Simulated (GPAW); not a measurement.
Input of a GPAW 26.7.0 run:

Contents of run.py:

```python
import numpy as np
from ase import Atoms
from ase.dft.bandgap import bandgap
from ase.io import write
from gpaw import GPAW, PW, setup_paths
from gpaw.response.df import DielectricFunction

setup_paths.insert(0, '.')

atoms = Atoms(['Bi', 'Bi', 'Br', 'Br', 'O', 'O'],
              cell=[[3.916, 0.0, 0.0],
                    [0.0, 3.916, 0.0],
                    [0.0, 0.0, 8.077]],
              scaled_positions=[[0.5, 0.0, 0.846],
                                [0.0, 0.5, 0.154],
                                [0.5, 0.0, 0.347],
                                [0.0, 0.5, 0.653],
                                [0.5, 0.5, 0.0],
                                [0.0, 0.0, 0.0]],
              pbc=True)

calc = GPAW(mode=PW(600),
            xc='PBEsol',
            kpts={'size': (6, 6, 3), 'gamma': True},
            occupations={'name': 'fermi-dirac', 'width': 0.001},
            nbands=45,
            convergence={'density': 1e-06},
            maxiter=150,
            txt='gpaw.txt')
atoms.calc = calc
energy = atoms.get_potential_energy()
calc.write('gs.gpw')
write('result.traj', atoms)
print(f'Energy: {energy:.6f} eV')
print('Fermi level:', round(calc.get_fermi_level(), 4), 'eV')
print(f'Gap: {bandgap(calc)[0]:.4f} eV, direct: {bandgap(calc, direct=True)[0]:.4f} eV')

for size in [(8, 8, 4), (11, 11, 5)]:
    name = 'x'.join(str(n) for n in size)
    dense = calc.fixed_density(kpts={'size': size, 'gamma': True},
                               nbands=82, convergence={'bands': 76, 'eigenstates': 1e-7},
                               update_fermi_level=True, txt=f'dense-{name}.txt')
    dense.write(f'{name}.gpw', mode='all')
    df = DielectricFunction(f'{name}.gpw', frequencies=np.array([0.0]), hilbert=False, eta=0.001,
                            ecut=80, nbands=76, intraband=False, txt=f'df-{name}.txt')
    for xc in ['RPA', 'ALDA_X', 'LR0.2']:
        for direction in ['x', 'y', 'z', [0, 1, 1], [1, 0, 1], [1, 1, 0]]:
            e0, e = df.get_macroscopic_dielectric_constant(xc=xc, direction=direction)
            print(f'{name} {xc} {direction}: {e0:.4f} without, {e:.4f} with local fields')
```

Potentials or basis: PAW data sets generated in the run's folder for this functional, pw.

Command:

```bash
$ gpaw-setup -f PBEsol Bi Br O
$ OMP_NUM_THREADS=1 python run.py
```

Question: Estimate the electronic dielectric tensor (diagonal).

Answer: 7.22, 7.22, 5.33.

Question: Estimate the band gap on the k mesh.

Answer: 2.12 eV, indirect (least direct gap 2.40 eV).

Electronic dielectric tensor:
```
7.22 0.00 0.00
0.00 7.22 0.00
0.00 0.00 5.33
```

Caveat: the long-wavelength limit can be off by a per cent or two; spin-orbit coupling is left out, which as a rule narrows the gap of such compounds by several tenths of an eV; an odd mesh through Γ misses points on the zone boundary, where band edges often lie.

Timing: the GPAW run behind this (6 atoms in its input) needed 27 min of wall time on one thread of Arm Neoverse V1. The host was shared with other jobs.
